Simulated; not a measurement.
The polar optical mode of TlCl at 2 GPa, worked through

The calculation used an electronic-structure code, DFT PBEsol, scalar-relativistic, plane waves, PAW. Settings: 420 eV plane-wave cutoff, Γ-centred 8×8×8 mesh, fixed occupations. No spin polarisation. Phonons by linear response, acoustic sum rule imposed.

The cell, relaxed at 2 GPa:
```yaml
crystal:
  lattice:
    - [0.00000, 3.09187, 3.09187]
    - [3.09187, 0.00000, 3.09187]
    - [3.09187, 3.09187, 0.00000]
  atoms:
    - { symbol: Tl, position: [0.00000, 0.00000, 0.00000] }
    - { symbol: Cl, position: [0.50000, 0.50000, 0.50000] }
```

Spin–orbit coupling is left out, which matters for heavy elements.

Linear response gives ν_TO = 98.5 cm⁻¹, Born charges ±1.931 e (positive on Tl) and ε∞ = 5.120. The primitive cell holds 59.114 Å³, and the masses are 204.380 and 35.450 amu.

Problem. Find ν_LO and the static dielectric constant.

Solution. The long-wave field adds a restoring force: ω_LO² − ω_TO² = Z*²e²/(ε_vac ε∞ μV). In these units ν_LO² − ν_TO² = 4.92064×10⁷ Z*²/(μ V ε∞) cm⁻², with μ = m₁m₂/(m₁ + m₂) = 30.210 amu: 20070 cm⁻². So ν_LO = √(98.5² + 20070) = 172.5 cm⁻¹, and the run gives 172.5. Lyddane–Sachs–Teller then gives ε0 = ε∞ (ν_LO/ν_TO)² = 15.72, against 15.72 in the run (it forms both from the same three quantities, so the match checks the arithmetic only). Between ν_TO and ν_LO the dielectric function is negative and an undamped crystal reflects fully: a reststrahlen band from 58.0 to 101.6 μm.

Problem. What do the Clausius–Mossotti polarisability and the Szigeti charge come to?

Solution. With the Lorentz local field, α = (3V/4π)(ε∞ − 1)/(ε∞ + 2) = 8.17 Å³ for the pair, and e_S = 3Z*/(ε∞ + 2) = 0.81 e. The Born charge includes the electrons' response to the dipole's own local field, and e_S takes that enhancement out. The Lorentz field assumes point-like polarisable ions, a poor picture once ε∞ is this large, since the electron clouds then overlap or are shared, so both numbers are formal here.

Problem. How strongly does a slow electron couple to the LO mode?

Solution. For one isotropic parabolic band, Fröhlich's constant is α_F = (1/ε∞ − 1/ε0) √(m* Ry/ħω_LO), with Ry = 13.606 eV, ħω_LO = 21.4 meV and m* in free-electron masses: α_F = 0.1317 × 25.22 × √m* = 3.32 √m*. The band mass isn't part of this run; for m* = 0.1, 0.3 and 1 it gives 1.05, 1.82, 3.32. In weak coupling the polaron lies α_F ħω_LO below the band edge (39 meV at m* = 0.3) with a mass m*(1 + α_F/6); past α_F of about 5 or 6 that expansion fails. A semilocal functional's ε∞ tends to be too large, which taken alone lowers α_F.

This rock-salt form isn't the usual stable structure of the compound at low pressure.

The PBEsol phonon run behind this took 29 s of wall time on one thread (processor not recorded). The program was a development build.
